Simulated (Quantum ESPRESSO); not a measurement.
GeSe:

```xyz
2
Lattice="0.0000 2.8085 2.8085 2.8085 0.0000 2.8085 2.8085 2.8085 0.0000" Properties=species:S:1:pos:R:3 pbc="T T T"
Se    2.8085    2.8085    2.8085
Ge    0.0000    0.0000    0.0000
```

Measurements of this composition are mostly on another form, of space group No. 62.

- Program: Quantum ESPRESSO 7.5
- Task: single point
- Functional: PBE
- Potentials or basis: SSSP 1.3 efficiency PBE
- Cutoff: 748 eV
- Density cutoff: 5987 eV
- k mesh: 8 × 8 × 8
- Occupations: fermi-dirac, width 0.05 eV
- Spin: no spin polarisation

On this cell: pressure 1.4 GPa; largest force zero by symmetry; band gap on the k mesh 0.14 eV, direct.

The same run follows on a disturbed copy (atoms moved at random, drawn with an rms of 0.05 Å):

```xyz
2
Lattice="0.0000 2.8085 2.8085 2.8085 0.0000 2.8085 2.8085 2.8085 0.0000" Properties=species:S:1:pos:R:3 pbc="T T T"
Se    2.7673    2.8476    2.7831
Ge    0.0222   -0.0677   -0.0254
```

Problem. What changes?

Solution. The energy moves by -3.9 meV/atom; pressure 1.7 GPa; largest force 0.089 eV/Å; band gap on the k mesh 0.18 eV, direct.

Forces on the atoms (eV/Å):
```
Se  -0.043  0.078  0.000
Ge   0.043 -0.078  0.000
```

Stress tensor (GPa, compression positive):
```
 1.70 -0.24  0.00
-0.24  1.90  0.00
 0.00  0.00  1.60
```

The energy falls, though the first cell shows no forces: that form is unstable against this distortion, unless noise or another electronic state is at work.

A k mesh can miss the band edges.

Timing: of two timed runs behind this (PBE single point; inputs of 2 atoms), the shorter took 20 s of wall time and the longer 98 s, on one thread of Intel Xeon Platinum 8488C (Sapphire Rapids). Launch command: `OMP_NUM_THREADS=1 pw.x -in pw.in > pw.out`. The hosts were shared, so the times are rough.
